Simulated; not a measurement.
# How much do the gradients of LaSc3B4O12 depend on the method?

Cell: a Materials Project structure (computed, not necessarily an observed phase), taken as it stands.

Space group R32:H (No. 155); a = 9.8334, c = 7.9335 Å, γ = 120.00°.

```
site  Wyckoff  site symmetry       x       y       z
  La       3b             32  0.0000  0.0000  0.5000
  Sc       9e             .2  0.5487  0.5487  0.5000
  B5       3a             32  0.0000  0.0000  0.0000
  B6       9d             .2  0.1159  0.7826  0.3333
  O9       9d             .2  0.5265  0.1931  0.3333
 O10       9d             .2  0.0773  0.3333  0.3333
 O13      18f              1  0.2128  0.1924  0.3179
```

One atom of each set is listed; the run and its k-mesh use a cell of 20 atoms with edges of 6.26, 6.26, 6.26 Å.

First run. Method: Kohn–Sham DFT, PBE, plane waves and PAW, scalar-relativistic, 420 eV cutoff, Γ-centred 4×4×4 k-points, Fermi–Dirac smearing 0.02 eV.

```csv
site,V_zz (10²¹ V/m²),η
La,-7.09,0.00
Sc,-1.57,0.16
B5,2.68,0.00
B6,2.61,0.07
O9,-6.26,0.83
O10,-5.13,0.97
O13,-5.49,0.89
```

Second run. The same atoms and settings, except that the gradients are read without the response of the frozen cores to their surroundings (frozen_core: stored), which the first run includes.

(1) Given the first result, estimate the second.

Results:

(1) 

| site | V_zz | η | change of V_zz |
| --- | --- | --- | --- |
| La | -6.87 | 0.00 | +0.22 |
| Sc | -1.58 | 0.17 | -0.01 |
| B5 | 2.75 | 0.00 | +0.07 |
| B6 | 2.67 | 0.06 | +0.06 |
| O9 | -6.44 | 0.84 | -0.18 |
| O10 | -5.27 | 0.98 | -0.14 |
| O13 | -5.64 | 0.90 | -0.15 |

The largest change of V_zz is on La, from -7.09 to -6.87. In per cent, |V_zz| changes by -3 on La, +1 on Sc, +2 to +3 on B, +3 on O (all sites that start above 0.5).

At this cell the principal stresses reach 5 GPa in size with PBE, which can matter for small gradients. The largest force is 0.3 eV/Å, so the atoms aren't at the calculated equilibrium and relaxing them would move these values. Without spin–orbit coupling (the program notes it for La) the gradients can shift by some per cent, and by up to a factor of two, as the program warns.

Of two timed runs behind this (inputs of 20 atoms), the shorter needed 15 s of wall time and the longer 17 s, on one thread of AMD EPYC 9R45 (Zen 5). Launch command: `dft run input.yaml --threads 1 --pin off --max-ram 2560MiB --backend cpu --events-out ev --progress --plain --runs-dir out`. The hosts were shared with other jobs. The program was a development build.
